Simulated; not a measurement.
**CuCl (Fm-3m), two-dimensional strain map**

Computed with an electronic-structure code, DFT PBE, scalar-relativistic, plane waves, PAW. Cutoff 420 eV, Γ-centred 12×12×12 k-points, Gaussian smearing of 0.03 eV. No spin polarisation. Energies are free energies at this smearing, counted from the undisturbed cell; pressure is positive in compression.

Zero of the scan (as given, not relaxed at this level; it stands at 0.9 GPa; this rock-salt form isn't the usual structure):

```
Cu Cl
1.0
     0.00000    2.55590    2.55590
     2.55590    0.00000    2.55590
     2.55590    2.55590    0.00000
Cu Cl
1 1
Direct
  0.00000 0.00000 0.00000
  0.50000 0.50000 0.50000
```

The cell is strained by p along both x and y and by q along z, fractional coordinates fixed. Points are written (p, q).

Energy above the undisturbed cell in meV/atom (a dash: not computed):

```
 p \ q  -0.050  0.000  0.050
-0.050   103.0      ?   25.3
 0.000    16.1    0.0      ?
 0.050    -1.1   15.8      –
```

Question: Fill in the withheld energies.

Answer: (-0.050, 0.000): 51.5; (0.000, 0.050): 1.7.

Time and hardware: 8 of the runs behind this (PBE single point; inputs of 2 atoms) took 2.8 to 7.5 s of wall time each (median 5.4 s), on one thread (processor not recorded). The program was a development build.
